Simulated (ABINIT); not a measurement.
# Li2TiO3 (C2/c) in ABINIT: reference runs

How does Li2TiO3 come out in PBE? The cell is run as given and disturbed.

Everything below comes from runs of ABINIT 10.8.3 (patched build). Logs are shortened: lines on timing, memory, paths and dates and some standing lists are left out, and cuts for length are marked. The log counts tension as positive stress, the text compression.

**1. The crystal as given**

The structure is monoclinic, space group C2/c (No. 15). The conventional cell has a = 5.142 Å, b = 8.562 Å, c = 5.034 Å, α = 90.00°, β = 111.93°, γ = 90.00°. Ti (site symmetry 2) has 6 O at 1.95 to 1.98 Å as nearest neighbours. O (site symmetry -1) has 2 Ti at 1.98 Å and 4 Li at 2.03 to 2.11 Å as nearest neighbours. O (site symmetry 1) has 2 Ti at 1.95 to 1.97 Å and 3 Li at 1.99 to 2.08 Å as nearest neighbours. Around Li (site symmetry 2) lie 6 O at 2.07 to 2.11 Å. Li (site symmetry 2) has 6 O at 1.99 to 2.27 Å as nearest neighbours.

The cell comes from a database or a generator and needn't be the stable form of this composition.

**2. Single point, PBE**

Input file run.abi:

```
# Pseudopotentials
pp_dirpath "./"
pseudos "Ti.GGA_PBE-JTH.xml, O.GGA_PBE-JTH.xml, Li.GGA_PBE-JTH.xml"

# Structure
acell 4.9935619694 4.9935619694 5.0340908907 Angstrom
rprim
     0.5148716305    -0.8572672886     0.0000000000
     0.5148716305     0.8572672886     0.0000000000
    -0.3735050869     0.0000000000     0.9276281313
ntypat 3
znucl 22 8 3
natom 12
typat 1 1 2 2 2 2 2 2 3 3 3 3
xred
     0.5896021000     0.4103979000     0.7500000000
     0.4103979000     0.5896021000     0.2500000000
     0.0000000000     0.5000000000     0.0000000000
     0.6493845900     0.7983304600     0.0111928800
     0.5000000000     0.0000000000     0.5000000000
     0.3506154100     0.2016695400     0.9888071200
     0.2016695400     0.3506154100     0.4888071200
     0.7983304600     0.6493845900     0.5111928800
     0.2437255100     0.7562744900     0.7500000000
     0.9194118500     0.0805881500     0.7500000000
     0.7562744900     0.2437255100     0.2500000000
     0.0805881500     0.9194118500     0.2500000000
chkprim 0
chksymtnons 0
tolsym 1.0e-6

# Plane-wave basis
ecut 23.0
pawecutdg 45.0
pawxcdev 0

# k points
kptopt 1
ngkpt 7 7 6
nshiftk 1
shiftk 0.0 0.0 0.0

# Exchange and correlation
ixc 11

# Bands and occupations
nband 44
occopt 3
tsmear 0.00183747

# SCF cycle
nstep 100
tolvrs 1.0e-9

# Output
iomode 3
prtwf 0
prteig 0
prtebands 0
enunit 2
prtden 1
prtvha 1
prtvclmb 1
prtpot 1
```

Potentials or basis: JTH PAW PBE v2.0.

Run with:

```bash
mpirun --bind-to none -np 4 abinit run.abi > log 2>&1
```

run.abo:

```text
.Version 10.8.3 of ABINIT
 Symmetries : space group C2/c (# 15); Bravais mC (1-face-center monocl.)
================================================================================
 Values of the parameters that define the memory need of the present run
     intxc =       0    ionmov =       0      iscf =      17    lmnmax =      18
     lnmax =       6     mgfft =      45  mpssoang =       3    mqgrid =    3001
     natom =      12  nloc_mem =       2    nspden =       1   nspinor =       1
    nsppol =       1      nsym =       4    n1xccc =       1    ntypat =       3
    occopt =       3   xclevel =       2
       mpw =        3677          nfft =       91125          nkpt =          88
Pmy_natom=         3
 PAW method is used; the additional fine FFT grid is defined by:
   mgfftf=        60    nfftf =    216000
================================================================================
================================================================================

--------------------------------------------------------------------------------
------------- Echo of variables that govern the present computation ------------
--------------------------------------------------------------------------------
 -outvars: echo values of preprocessed input variables --------
            acell      9.4364645149E+00  9.4364645149E+00  9.5130530764E+00 Bohr
              amu      4.78800000E+01  1.59994000E+01  6.94100000E+00
          chkprim           0
      chksymtnons           0
             ecut      2.30000000E+01 Hartree
           enunit           2
                       outvar_i_n : Printing only first  50 k-points.
              ixc          11
                       outvar_i_n : Printing only first  50 k-points.
         kptrlatt        7    0    0      0    7    0      0    0    6
          kptrlen      5.70783185E+01
            natom          12
            nband          44
            ngfft          45      45      45
          ngfftdg          60      60      60
             nkpt          88
            nstep         100
             nsym           4
           ntypat           3
                       prtocc : prtvol=0, do not print more k-points.
           occopt           3
        pawecutdg      4.50000000E+01 Hartree
         pawxcdev           0
        prtebands           0
           prteig           0
           prtpot           1
         prtvclmb           1
           prtvha           1
            prtwf           0
            rprim      5.1487163050E-01 -8.5726728860E-01  0.0000000000E+00
                       5.1487163050E-01  8.5726728860E-01  0.0000000000E+00
                      -3.7350508690E-01  0.0000000000E+00  9.2762813130E-01
          spgroup          15
           tolsym      1.00000000E-06
           tolvrs      1.00000000E-09
[... 323 lines left out ...]
'-kT*entropy'       : -6.61446874143000E-14
total_energy        : -2.44978977087438E+02
total_energy_eV     : -6.66621756767161E+03
...

--- !EnergyTermsDC
iteration_state     : {dtset: 1, }
comment             : '"Double-counting" decomposition of free energy'
band_energy         : -3.63056612308610E+01
Ewald energy        : -1.69243512521607E+02
psp_core            :  1.05284025702072E+01
xc_dc               : -5.03173076956236E+01
PAW spherical_terms :  3.59101557945932E-01
internal            : -2.44978977319938E+02
'-kT*entropy'       : -6.61446874143000E-14
total_energy_dc     : -2.44978977319938E+02
total_energy_dc_eV  : -6.66621757399826E+03
...

--- !EnergyTermsWithPAWCore
iteration_state     : {dtset: 1, }
comment             : 'Components of total free energy, including PAW core contributions'
Total energy        : -2.18997168209157E+03
Total energy DC     : -2.18997168232407E+03
Total energy (eV)   : -5.95921653091546E+04
Total energy DC (eV): -5.95921653154812E+04
...

 Cartesian components of stress tensor (hartree/bohr^3)
  sigma(1 1)= -1.39499005E-04  sigma(3 2)=  0.00000000E+00
  sigma(2 2)= -1.51623376E-04  sigma(3 1)= -6.05742882E-06
  sigma(3 3)= -1.43295810E-04  sigma(2 1)=  0.00000000E+00

-Cartesian components of stress tensor (GPa)         [Pressure=  4.2603E+00 GPa]
- sigma(1 1)= -4.10420243E+00  sigma(3 2)=  0.00000000E+00
- sigma(2 2)= -4.46091374E+00  sigma(3 1)= -1.78215709E-01
- sigma(3 3)= -4.21590828E+00  sigma(2 1)=  0.00000000E+00

== END DATASET(S) ==============================================================
================================================================================

 -outvars: echo values of variables after computation  --------
            acell      9.4364645149E+00  9.4364645149E+00  9.5130530764E+00 Bohr
           etotal     -2.4497897732E+02
            fcart     -1.3778979222E-19  7.0674262108E-04 -2.6565157107E-20
                       1.3778979222E-19 -7.0674262108E-04  2.6565157107E-20
                      -0.0000000000E+00 -0.0000000000E+00 -0.0000000000E+00
                       1.5512269914E-03  9.3228209015E-04  3.4294908418E-04
                      -0.0000000000E+00 -0.0000000000E+00 -0.0000000000E+00
                      -1.5512269914E-03 -9.3228209015E-04 -3.4294908418E-04
                      -1.5512269914E-03  9.3228209015E-04 -3.4294908418E-04
                       1.5512269914E-03 -9.3228209015E-04  3.4294908418E-04
                       1.1926056308E-21  2.8503998533E-05 -2.6551408693E-22
                      -9.6461636449E-25 -1.7700754203E-05  3.3769729820E-22
                      -1.1926056308E-21 -2.8503998533E-05  2.6551408693E-22
                       9.6461636449E-25  1.7700754203E-05 -3.3769729820E-22
            rprim      5.1487163050E-01 -8.5726728860E-01  0.0000000000E+00
                       5.1487163050E-01  8.5726728860E-01  0.0000000000E+00
                      -3.7350508690E-01  0.0000000000E+00  9.2762813130E-01
           strten     -1.3949900516E-04 -1.5162337611E-04 -1.4329580983E-04
                       0.0000000000E+00 -6.0574288166E-06  0.0000000000E+00
           xangst      1.1608494765E+00 -7.6714044496E-01  3.5023232443E+00
                       2.1009787543E+00  7.6714044496E-01  1.1674410814E+00
                       1.2855216966E+00  2.1404086650E+00  0.0000000000E+00
                       3.7010927061E+00  6.3761006152E-01  5.2268111726E-02
                       3.4539241880E-01 -2.1404086650E+00  2.3348821629E+00
                      -4.3926447536E-01 -6.3761006152E-01  4.6174962140E+00
                       5.0086480244E-01  6.3761006152E-01  2.2826140511E+00
                       2.7609634283E+00 -6.3761006152E-01  2.3871502746E+00
                       1.1608494765E+00  2.1941285560E+00  3.5023232443E+00
                       1.1608494765E+00 -3.5908510317E+00  3.5023232443E+00
                       2.1009787543E+00 -2.1941285560E+00  1.1674410814E+00
                       2.1009787543E+00  3.5908510317E+00  1.1674410814E+00
             xred      5.8960210000E-01  4.1039790000E-01  7.5000000000E-01
                       4.1039790000E-01  5.8960210000E-01  2.5000000000E-01
                       1.5202515960E-17  5.0000000000E-01  0.0000000000E+00
                       6.4938459000E-01  7.9833046000E-01  1.1192880000E-02
                       5.0000000000E-01 -6.4951542879E-18  5.0000000000E-01
                       3.5061541000E-01  2.0166954000E-01  9.8880712000E-01
                       2.0166954000E-01  3.5061541000E-01  4.8880712000E-01
                       7.9833046000E-01  6.4938459000E-01  5.1119288000E-01
                       2.4372551000E-01  7.5627449000E-01  7.5000000000E-01
                       9.1941185000E-01  8.0588150000E-02  7.5000000000E-01
                       7.5627449000E-01  2.4372551000E-01  2.5000000000E-01
                       8.0588150000E-02  9.1941185000E-01  2.5000000000E-01
 Calculation completed.
```

It took 5.4 min on 4 MPI ranks of Intel Xeon 6975P-C (Granite Rapids), shared host; peak memory 0.96 GiB.

Results:

```
Free energy            : -6666.2176 eV
Pressure               : 4.3 GPa
Largest force          : 0.095 eV/Å
Band gap on the k mesh : 2.55 eV, indirect (least direct gap 2.63 eV)
```

Forces in eV/Å, atoms in the order of the input:
```
Ti   0.000  0.036  0.000
Ti   0.000 -0.036  0.000
O    0.000  0.000  0.000
O    0.080  0.048  0.018
O    0.000  0.000  0.000
O   -0.080 -0.048 -0.018
O   -0.080  0.048 -0.018
O    0.080 -0.048  0.018
Li   0.000  0.001  0.000
Li   0.000 -0.001  0.000
Li   0.000 -0.001  0.000
Li   0.000  0.001  0.000
```

Levels at points of the mesh, in eV from the valence-band top:
| k point | band 34 | band 35 | band 36 | band 37 | band 38 | band 39 |
| --- | --- | --- | --- | --- | --- | --- |
| (0.00, 0.00, 0.00) | -0.13 | -0.12 | 0.00 | 3.09 | 3.38 | 3.48 |
| (0.00, 0.00, 0.50) | -0.73 | -0.31 | -0.31 | 3.47 | 3.47 | 3.76 |

Caveat: an odd mesh through Γ misses points on the zone boundary, where band edges often lie; the atomic spheres overlap.

**3. Single point, PBE (atoms moved at random, drawn with an rms of 0.05 Å)**

Input file run.abi:

```
# Pseudopotentials
pp_dirpath "./"
pseudos "Ti.GGA_PBE-JTH.xml, O.GGA_PBE-JTH.xml, Li.GGA_PBE-JTH.xml"

# Structure
acell 3*1.0
rprim
     4.8585678675    -8.0895723433     0.0000000000
     4.8585678675     8.0895723433     0.0000000000
    -3.5531737138     0.0000000000     8.8245756425
ntypat 3
znucl 22 8 3
natom 12
typat 1 1 2 2 2 2 2 2 3 3 3 3
xred
     0.5956760000     0.3950330000     0.7488800000
     0.4084350000     0.5937250000     0.2504310000
    -0.0027820000     0.5038890000    -0.0015050000
     0.6355810000     0.7890800000     0.0057880000
     0.4899650000    -0.0136910000     0.5033310000
     0.3536110000     0.1991700000     0.9921060000
     0.2034290000     0.3449740000     0.4781020000
     0.8099890000     0.6645310000     0.5199960000
     0.2469380000     0.7739220000     0.7630960000
     0.9121600000     0.0752690000     0.7555290000
     0.7557610000     0.2430070000     0.2472870000
     0.0862390000     0.9356350000     0.2495360000
chkprim 0
chksymtnons 0
tolsym 1.0e-6

# Plane-wave basis
ecut 23.0
pawecutdg 45.0
pawxcdev 0

# k points
kptopt 1
ngkpt 7 7 6
nshiftk 1
shiftk 0.0 0.0 0.0

# Exchange and correlation
ixc 11

# Bands and occupations
nband 44
occopt 3
tsmear 0.05 eV

# SCF cycle
nstep 100
tolvrs 1.0e-9

# Output
iomode 3
prtwf 0
prtden 0
prteig 0
prtebands 0
enunit 1
```

Potentials or basis: JTH PAW PBE v2.0.

Run with:

```bash
mpirun --bind-to none -np 4 abinit run.abi > log 2>&1
```

It took 8.5 min on 4 MPI ranks of Intel Xeon 6975P-C (Granite Rapids), shared host; peak memory 1.1 GiB.

It converged, with:

```yaml
Free_energy: -6666.0150 eV
Pressure: 4.6 GPa
Largest_force: 1.665 eV/Å
Band_gap_on_the_k_mesh: 2.42 eV, indirect (least direct gap 2.59 eV)
```

Forces in eV/Å, atoms in the order of the input:
```
Ti   0.404  1.612 -0.100
Ti   0.002 -1.096  0.188
O   -0.129 -0.304  0.006
O    0.373 -0.028  0.157
O    0.647  0.371  0.136
O    0.032  0.036 -0.107
O   -0.186  0.120  0.301
O   -0.739 -0.143 -0.282
Li  -0.217 -0.237 -0.241
Li   0.042 -0.275 -0.003
Li   0.093  0.009  0.104
Li  -0.321 -0.066 -0.158
```

Stress tensor (GPa, compression positive):
```
4.19 0.91 1.67
0.91 5.68 1.38
1.67 1.38 4.06
```

Levels at points of the mesh, in eV from the valence-band top:
```tsv
k point	band 32	band 33	band 34	band 35	band 36	band 37	band 38	band 39	band 40	band 41
(0.00, 0.00, 0.00)	-0.85	-0.51	-0.20	-0.08	0.00	2.91	3.38	3.39	3.92	4.02
(0.00, 0.00, 0.50)	-1.10	-0.79	-0.73	-0.35	-0.33	3.33	3.36	3.66	3.78	3.94
```

Caveat: an odd mesh through Γ misses points on the zone boundary, where band edges often lie; the atomic spheres overlap.
